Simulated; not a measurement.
The system is GdMg.

```
Gd Mg
1.0
     3.82400    0.00000    0.00000
     0.00000    3.82400    0.00000
     0.00000    0.00000    3.82400
Gd Mg
1 1
Direct
  0.00000 0.00000 0.00000
  0.50000 0.50000 0.50000
```

Base run:

| Property | Result |
| --- | --- |
| Program | unnamed code |
| Functional | PBE |
| Potentials or basis | built-in PAW |
| Cutoff | 420 eV (not typed: the program's choice for these potentials) |
| k mesh | 6 × 6 × 6 |
| Occupations | fermi-dirac, width 0.05 eV |
| Spin | collinear spin, ferromagnetic start |
| Starting moments | [8.8, 0.0] μB |
| Fixed moment | 8.8 μB |

Its results: pressure 1.2 GPa; site moments Gd +7.66; Mg +0.22 μB.

Problem. After a change of settings the same cell gave: pressure 3.7 GPa; site moments Gd +3.65; Mg -0.51 μB. Which change was it?
A. fixed moment from 8.8 μB to 7 μB; moments at the start from [8.8, 0.0] to [7.0, 0.0]
B. fixed moment from 8.8 μB to 1.8 μB; moments at the start from [8.8, 0.0] to [1.8, 0.0]
C. fixed moment from 8.8 μB to 5.2 μB; moments at the start from [8.8, 0.0] to [5.2, 0.0]
D. fixed moment from 8.8 μB to 3.5 μB; moments at the start from [8.8, 0.0] to [3.5, 0.0]

Solution. B.

Caveats: the total moment is fixed, so each spin has its own Fermi level; the thresholds are loose for stress.

Time and hardware: 7 timed runs behind this (PBE single point; inputs of 2 atoms) took 3.5 to 7.6 s of wall time each (median 5 s), on 2 threads of Arm Neoverse N1. Launch command: `dft run input.yaml --threads 2 --pin off --max-ram 5632MiB --backend cpu --events-out ev --progress --plain --runs-dir out`. The hosts were shared with other jobs. The program was a development build.
